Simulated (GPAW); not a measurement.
Crystal: Ge.

```
Ge
1.0
     1.48805   -2.59469    0.00000
     1.48805    2.59469    0.00000
     0.00000    0.00000    4.72760
Ge
2
Direct
  0.33345 0.66655 0.25000
  0.66655 0.33345 0.75000
```

This isn't the form of Ge at room conditions, which is diamond.

```yaml
Program: GPAW 26.7.0
Task: relaxation of cell and atoms
Functional: PBEsol
Potentials_or_basis: PAW data sets generated in the run's folder for this functional
Cutoff: 600 eV
Basis: pw
k_mesh: 10 × 10 × 6
Occupations: fermi-dirac, width 0.05 eV
Spin: no spin polarisation
```

At the start: pressure 0.2 GPa; volume 18.25 Å³/atom.

Q: Where does the relaxation end?

A: Over 9 steps the energy falls by 3.2 meV/atom and the volume is 18.24 Å³/atom (-0.1 %); space group Cmcm (No. 63, to 0.05 Å).

The path:
| step | energy change (eV) | largest force (eV/Å) | pressure (GPa) | volume (Å³) |
| --- | --- | --- | --- | --- |
| 1 | 0.0000 | 0.0007 | 0.18 | 36.51 |
| 2 | -0.0006 | 0.0006 | 0.14 | 36.52 |
| 3 | -0.0054 | 0.0053 | -0.40 | 36.70 |
| 4 | -0.0055 | 0.0051 | -0.28 | 36.65 |
| 5 | -0.0056 | 0.0053 | -0.20 | 36.61 |
| 6 | -0.0059 | 0.0066 | 0.09 | 36.46 |
| 7 | -0.0059 | 0.0068 | 0.10 | 36.46 |
| 8 | -0.0063 | 0.0095 | 0.13 | 36.43 |
| 9 | -0.0063 | 0.0084 | 0.04 | 36.47 |

Final structure:
```cif
data_structure
_symmetry_space_group_name_H-M 'P 1'
_symmetry_Int_Tables_number 1
_cell_length_a 2.9738
_cell_length_b 2.9738
_cell_length_c 4.8099
_cell_angle_alpha 90.000
_cell_angle_beta 90.000
_cell_angle_gamma 120.966
_cell_volume 36.47
loop_
_atom_site_label
_atom_site_type_symbol
_atom_site_fract_x
_atom_site_fract_y
_atom_site_fract_z
_atom_site_occupancy
Ge1 Ge 0.33403 0.66597 0.25000 1
Ge2 Ge 0.66597 0.33403 0.75000 1
```

Caveat: the real-space grid changes only in steps as the cell moves.

Cost: the PBEsol cell relaxation behind this (2 atoms in its input) took 4.9 min of wall time on one thread of Arm Neoverse V1. The host was shared with other jobs, which can slow a run.
